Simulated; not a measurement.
This Nb4C3 structure is the end of a relaxation. It was relaxed at this level from a Materials Project cell.

These are results of an electronic-structure code, DFT PBE, scalar-relativistic, plane waves, PAW, not measurements. Cutoff 420 eV, Γ-centred mesh, Gaussian smearing, no spin polarisation.

```yaml
crystal:
  lattice:
    - [1.57442, 0.90899, 10.22936]
    - [-1.57442, 0.90899, 10.22936]
    - [0.00000, -1.81798, 10.22936]
  atoms:
    - { symbol: Nb, position: [0.37697, 0.37697, 0.37697] }
    - { symbol: Nb, position: [0.62303, 0.62303, 0.62303] }
    - { symbol: Nb, position: [0.12427, 0.12427, 0.12427] }
    - { symbol: Nb, position: [0.87573, 0.87573, 0.87573] }
    - { symbol: C, position: [0.24742, 0.24742, 0.24742] }
    - { symbol: C, position: [0.00000, 0.00000, 0.00000] }
    - { symbol: C, position: [0.75258, 0.75258, 0.75258] }
```

Formation energies are uncorrected and refer to the elements' standard structures at the same level.

**Question.** Find its symmetry and describe it.

**Answer.** R-3m (No. 166). Conventional cell: a = 3.149 Å, c = 30.688 Å. Nb on its first site is surrounded by 6 C at 2.23–2.26 Å; Nb on its second site is surrounded by 3 C at 2.17 Å; C on a site of symmetry 3m is surrounded by 6 Nb at 2.17–2.23 Å; C on a site of symmetry -3m has 6 Nb at 2.26 Å.

**Question.** What is its formation energy per atom?

**Answer.** −0.55 eV/atom. It lies below the elements, which doesn't yet make it stable against other compounds or structures.

**Question.** Is it a metal?

**Answer.** Yes, bands cross the Fermi level on the 12×12×12 mesh.

The last run used a 12×12×12 mesh for its 7-atom cell and Gaussian smearing of 0.10 eV. The reference form of C is held partly by dispersion forces, which this level lacks. A structure relaxed within its symmetry needn't be a true minimum.

Wall times with 7 atoms in the input, where recorded: PBE single point (2 runs), 3.3 to 15 s each; PBE cell relaxation, 2.9 min. They ran on one thread of AMD EPYC 7R43 (Zen 3). Launch command: `dft run input.yaml --threads 1 --pin off --max-ram 2560MiB --backend cpu --events-out ev --progress --plain --runs-dir out`. Each time covers all that its run computed. The hosts were shared, and the program was a development build.
